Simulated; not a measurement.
## Equation of state of InAs

Space group F-43m (No. 216). a = 6.048 Å, b = 6.048 Å, c = 6.048 Å, α = 90.00°, β = 90.00°, γ = 90.00°
```csv
atom,site,symmetry,x,y,z
In,4a,-43m,0.0000,0.0000,0.0000
As,4c,-43m,0.2500,0.2500,0.2500
```

The runs use the primitive cell with vectors (0.000, 3.024, 3.024), (3.024, 0.000, 3.024), (3.024, 3.024, 0.000) Å, to which the k mesh refers.

The structure is cubic, space group F-43m (No. 216). The conventional cell has a = 6.048 Å, b = 6.048 Å, c = 6.048 Å, α = 90.00°, β = 90.00°, γ = 90.00°. In (site symmetry -43m) has 4 As at 2.62 Å as nearest neighbours. As (site symmetry -43m) has 4 In at 2.62 Å as nearest neighbours.

The cell is COD entry 1537448, as deposited and not checked against the literature; nothing was relaxed. It is an old determination, and later ones may differ.

Spin–orbit coupling is left out, though it moves levels of the heavy atoms by tenths of an eV or more.

Methods: DFT, PBE, all-electron LAPW, scalar-relativistic; DFT, PBE, PAW with the program's default frozen-core files, scalar-relativistic.

For LAPW: a Γ-centred 10×10×10 k mesh, Fermi–Dirac smearing of 0.08 eV, basis error target 0.25 meV/atom, no spin polarisation. PAW takes a cutoff of 420 eV at this cell. The runs share mesh, smearing and spin set-up. Plane-wave (PAW) pressures include the program's estimate of the Pulay term.

The cell above is scaled evenly, with fractional coordinates and shape held.

```
V/V(cell)  V (Å³/atom)  P, LAPW (GPa)  P, PAW (GPa)
   0.9405       26.008              ?             ?
   0.9700       26.824           6.05          6.04
   1.0000       27.653           3.89          3.88
   1.0300       28.483           2.05          2.04
   1.0600       29.312           0.49          0.48
```

Task: Fill in the row V/V(cell) = 0.9405.

Result: P, LAPW (GPa) = 8.53, P, PAW (GPa) = 8.53.

Cost: 10 timed runs behind this (inputs of 2 atoms) needed 5.7 to 64 s of wall time each (median 32 s), on one thread of Arm Neoverse V1. Launch command: `dft run input.yaml --threads 1 --pin off --max-ram 2048MiB --backend cpu --events-out ev --progress --plain --runs-dir out`. The hosts were shared, and the program was a development build.
